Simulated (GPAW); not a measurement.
# ScF3: band structure with r2SCAN

The system is ScF3.

```
CELL_PARAMETERS angstrom
4.01245 0.00000 0.00000
0.00000 4.01245 0.00000
0.00000 0.00000 4.01245
ATOMIC_POSITIONS crystal
Sc 0.00000 0.00000 0.00000
F 0.00000 0.00000 0.50000
F 0.00000 0.50000 0.00000
F 0.50000 0.00000 0.00000
```

```yaml
Program: GPAW 26.7.0
Task: band structure
Functional: r2SCAN
Potentials_or_basis: GPAW PAW data sets (gpaw-data 1.2.1)
Cutoff: 800 eV
Basis: pw
k_mesh: 6 × 6 × 6
Occupations: fermi-dirac, width 0.05 eV
Spin: no spin polarisation
Maxiter: 150
Band_path: GXMGRX,MR
Band_points: 60
```

- Pressure: -0.2 GPa
- Band gap on the k mesh: 7.06 eV, indirect (least direct gap 7.59 eV)
- Band gap along the path: 7.06 eV, indirect (least direct gap 7.59 eV)

Levels at the corners of the path, in eV from the valence-band top:
```tsv
point	band 13	band 14	band 15	band 16	band 17	band 18	band 19	band 20
Γ	-0.58	-0.52	-0.52	-0.52	7.06	7.06	7.06	8.63
X	-1.12	-0.70	-0.54	-0.54	7.10	7.93	7.93	8.76
M	-1.10	-0.93	-0.93	-0.01	7.96	7.96	8.59	9.45
Γ	-0.58	-0.52	-0.52	-0.52	7.06	7.06	7.06	8.63
R	-2.21	0.00	0.00	0.00	8.64	8.64	8.64	11.59
X	-1.12	-0.70	-0.54	-0.54	7.10	7.93	7.93	8.76
M	-1.10	-0.93	-0.93	-0.01	7.96	7.96	8.59	9.45
R	-2.21	0.00	0.00	0.00	8.64	8.64	8.64	11.59
```

Run time: 4.1 min on 1 thread of Intel(R) Xeon(R) Platinum 8488C (Sapphire Rapids), with other jobs on the host, peak memory 0.52 GiB.

Caveat: the PAW data sets were made with another functional, which shifts forces and pressure a little. r2SCAN opens gaps a little over a GGA but as a rule still falls short of measured ones.
